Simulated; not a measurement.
# Sb: the change of pressure with volume per atom

All results are calculated. Periodic Kohn-Sham DFT of a crystal at fixed atoms; pressure and stress are positive in compression; the energy is the free energy less that of spherical unpolarised free atoms; site moments are those in the method's own spheres, positive along +z.

Cell of the first row (space group Fm-3m, No. 225):
```
Sb
1.0
      0.0000     2.2579     2.2579
      2.2579     0.0000     2.2579
      2.2579     2.2579     0.0000
Sb
1
Direct
  0.00000 0.00000 0.00000
```

Settings of every row: method all-electron PAW; functional PBE; relativity scalar; k mesh 12x12x12; filling fermi-dirac; smearing width 0.05 eV; nucleus gaussian.

Atom start moment: 0 on all atoms.

Limits: no spin-orbit coupling on heavy atoms.

```csv
row,volume per atom (Å³),pressure (GPa)
1,23.023,15.372
2,23.268,14.1
3,23.513,12.896
4,24.003,10.681
5,24.248,?
6,24.493,8.709
7,24.738,7.807
8,24.983,6.956
9,25.473,5.391
10,25.718,4.668
11,25.963,3.979
```

Question: what pressure should row 5 give?

Worked fit of pressure. Take u = (V_r/V)^(2/3) − 1 with V_r = 24.615 Å³ an atom, which is twice the finite (Eulerian) strain; such expansions in the strain, on which the Birch-Murnaghan equation of state is built, carry the rest volume and the bulk modulus. The shown rows have u = 0.04558, 0.03823, 0.03101, 0.01693, 0.00332, -0.00332, -0.00984, -0.02258, -0.0288, -0.03492. Least squares give pressure = 8.2559 + 136.13 × u + 414.1 × u² + 571 × u³ GPa; a parabola predicts inner rows, each left out in turn, worse (root mean square 0.008 against 0.004 GPa). The rows lie off it by -0.003, 0.003, 0.003, -0.001, -0.003, -0.001, 0.000, 0.004, 0.003, -0.004, a smooth pattern that one more power would take up: the form is only approximate. The withheld row has u = 0.01006, so the fit gives 8.2559 + 136.13 × (0.01006) + 414.1 × (0.01006)² + 571 × (0.01006)³ = 9.668 GPa.

The calculation gave 9.666 GPa. The fit lies 0.002 GPa (0.018 % of the column's range) above it; its largest miss of a shown row is 0.004 GPa.

Time and hardware: 11 timed runs behind this took 1.9 to 3.6 s of wall time each (median 2.1 s), on one thread of Intel Xeon 6975P-C (Granite Rapids). Launch command: `dft run input.yaml --threads 1 --pin off --max-ram 3072MiB --backend cpu --events-out ev --progress --plain --runs-dir out`. The hosts were shared with other jobs. The program was a development build.
